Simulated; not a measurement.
# Field gradients of AgSbO3 from run to run

Cell of run 1: a measured structure from the Crystallography Open Database (COD), atoms as given.

```cif
data_AgSbO3
_symmetry_space_group_name_H-M 'Fd-3m:1'
_symmetry_Int_Tables_number 227
_cell_length_a 10.2442
_cell_length_b 10.2442
_cell_length_c 10.2442
_cell_angle_alpha 90.000
_cell_angle_beta 90.000
_cell_angle_gamma 90.000
loop_
_atom_site_label
_atom_site_type_symbol
_atom_site_symmetry_multiplicity
_atom_site_Wyckoff_symbol
_atom_site_fract_x
_atom_site_fract_y
_atom_site_fract_z
Ag Ag 16 d 0.1250 0.1250 0.6250
Sb Sb 16 c 0.6250 0.6250 0.1250
O O 48 f 0.9490 0.7500 0.2500
```

One atom of each set is listed; the run and its k-mesh use a cell of 20 atoms with edges of 7.24, 7.24, 7.24 Å.

Relaxed positions (PBE, cell held):

Ag (0.1250, 0.1250, 0.6250)
Sb (0.6250, 0.6250, 0.1250)
O (0.9523, 0.7500, 0.2500)

All runs are DFT with the program (plane waves and PAW, scalar-relativistic unless spin–orbit coupling is named, Γ-centred meshes, Fermi–Dirac smearing where given) in this cell.

Run 1: PBE, atoms as given; 420 eV, 4×4×4 k-points, smearing 0.02 eV.
Run 2: PBE, atoms relaxed; 420 eV, 4×4×4 k-points, smearing 0.02 eV.
Run 3: r2SCAN, at the relaxed atoms; 500 eV, 4×4×4 k-points, smearing 0.02 eV.

| run | Ag V_zz (η) | Sb V_zz (η) | O V_zz (η) |
| --- | --- | --- | --- |
| 1 | 15.76 (0.00) | -1.09 (0.00) | 9.61 (0.81) |
| 2 | ? | ? | ? |
| 3 | 17.97 (0.00) | 0.25 (0.00) | 9.28 (0.96) |

V_zz in 10²¹ V/m².

Problem. Estimate the row of run 2.

Solution. Ag: 16.12 (0.00); Sb: -0.055 (0.00); O: 9.29 (0.95). It lies nearest to run 1, from whose tensors on these sites it differs by 1.03 at most (largest principal value of the difference, on Sb). Taken one at a time, the functional (r2SCAN with its higher cutoff) moves the tensors on these sites by up to 1.85 (largest principal value of the change, on Ag), the positions of the atoms (as given or relaxed) by 1.03 (Sb).

Without spin–orbit coupling (the program notes it for Ag and Sb) the gradients can shift by some per cent, and by up to a factor of two, as the program warns. With these PAW files V_zz is typically within 2 to 3 % of all-electron values, but misses above 10 % occur on Sb. In runs 1, 3 the atoms aren't at the calculated equilibrium (largest force 0.46, 0.38 eV/Å). The cell isn't the equilibrium one in runs 1, 2 (calculated pressure 9, 8 GPa), and the entry's cell may itself be off.

Cost: 3 timed runs behind this (inputs of 20 atoms) needed 35 to 68 s of wall time each, on one thread of Arm Neoverse V1. Launch command: `dft run input.yaml --threads 1 --pin off --max-ram 3072MiB --backend cpu --events-out ev --progress --plain --runs-dir out`. The hosts were shared, so the times are rough. The program was a development build.
